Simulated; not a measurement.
**TaSb2 (C2/m): zero-pressure volume and bulk modulus with PBE + D4**

One table from this session's results is given with a row withheld; the runs are named, their logs left out.

Method: DFT PBE + D4, scalar-relativistic, plane waves, PAW.

1 further run of the same task is left out (set aside as unsound or not needed). Runs told in other sessions of the task aren't counted.

## The starting structure

The structure is monoclinic, space group C2/m (No. 12). The conventional cell has a = 10.321 Å, b = 3.680 Å, c = 8.361 Å, α = 90.00°, β = 120.52°, γ = 90.00°. Sb (site symmetry m) has 3 Sb at 2.81 to 3.06 Å and 3 Ta at 2.86 to 2.91 Å in its first shell of neighbours. Sb (site symmetry m) is surrounded by 5 Ta at 2.93 to 3.00 Å and 3 Sb at 3.32 to 3.34 Å. Ta (site symmetry m) is surrounded by 8 Sb at 2.86 to 3.00 Å and 1 Ta at 3.10 Å.

As a file:

```cif
data_structure
_symmetry_space_group_name_H-M 'P 1'
_symmetry_Int_Tables_number 1
_cell_length_a 5.4785
_cell_length_b 5.4785
_cell_length_c 8.3612
_cell_angle_alpha 118.578
_cell_angle_beta 118.578
_cell_angle_gamma 39.247
_cell_volume 136.77
loop_
_atom_site_label
_atom_site_type_symbol
_atom_site_fract_x
_atom_site_fract_y
_atom_site_fract_z
_atom_site_occupancy
Sb1 Sb 0.14808 0.14808 0.53461 1
Sb2 Sb 0.85192 0.85192 0.46539 1
Sb3 Sb 0.40499 0.40499 0.11303 1
Sb4 Sb 0.59501 0.59501 0.88697 1
Ta1 Ta 0.84953 0.84953 0.81174 1
Ta2 Ta 0.15047 0.15047 0.18826 1
```

An earlier run on this cell at PBE gave 0.97 GPa at 22.795 Å³/atom (8×8×4 mesh), a metal on this mesh.

Set-up of the first run:

input.yaml

```yaml
crystal:
  lattice:
    - [5.1603469992, -1.8398808704, 0.0065193458]
    - [5.1603469992, 1.8398808704, 0.0065193458]
    - [-4.2552982119, 0.0, 7.1973676784]
  atoms:
    - { symbol: Sb, position: [0.1480818211, 0.1480818211, 0.5346073575] }
    - { symbol: Sb, position: [0.8519181789, 0.8519181789, 0.4653926425] }
    - { symbol: Sb, position: [0.4049933108, 0.4049933108, 0.1130307447] }
    - { symbol: Sb, position: [0.5950066892, 0.5950066892, 0.8869692553] }
    - { symbol: Ta, position: [0.8495281514, 0.8495281514, 0.8117367151] }
    - { symbol: Ta, position: [0.1504718486, 0.1504718486, 0.1882632849] }
basis:
  ecutwfc: 420
  ecutrho_ratio: 4
kpoints:
  mp_grid: { grid: [8, 8, 4] }
hamiltonian:
  xc: pbe
  dispersion: d4
scf:
  occupations: { method: gaussian, width: 0.05 }
output:
  forces: true
  stress: true
  eigenvalues: true
relax:
  f_tol: 0.02
  max_steps: 40
  cell: { stress_tol: 0.2, fix: [volume] }
```

On the command line:

```bash
$ dft run input.yaml --threads 4 --pin off --max-ram 8192MiB --backend cpu --events-out ev --progress --plain --runs-dir out
```

Steps of the session up to this table: At the given cell; Stepping to 22.438 Å³/atom; Stepping to 22.292 Å³/atom; Volume × 0.98 of the new zero; Volume × 1.02 of the new zero; Volume × 0.96 of the new zero; Volume × 1.04 of the new zero.

One of the session's tables, all rows but one given; the rest of the session is left out.

It belongs to the step «Energy and pressure against volume». 

```
volume (Å³/atom)  energy (meV/atom)  pressure (GPa)
          21.400              13.14            4.90
          21.846                  ?               ?
          22.292               0.00           -0.01
          22.738               2.97           -2.08
          23.183              11.41           -3.93
```

Q: Estimate the row for volume (Å³/atom) = 21.846 from the others.

Worked estimate for «energy (meV/atom)». A straight line through the neighbours (21.400, 13.14) and (22.292, 0.00) gives 13.14 + (0.00 − 13.14) × (21.846 − 21.400) / (22.292 − 21.400) = 6.57; a parabola fitted to 3 rows on both sides gives 3.39.

The run gave: energy (meV/atom): 3.15; pressure (GPa): 2.31. In «energy (meV/atom)» the line misses by +3.42 and the parabola by +0.24.

Time and hardware: 8 of the runs behind this (inputs of 6 atoms) took 19 to 35 s of wall time each (median 33 s), on 4 threads of Arm Neoverse V1. For example: PBE fixed-volume relaxation, 35 s. The hosts were shared, and the program was a development build.
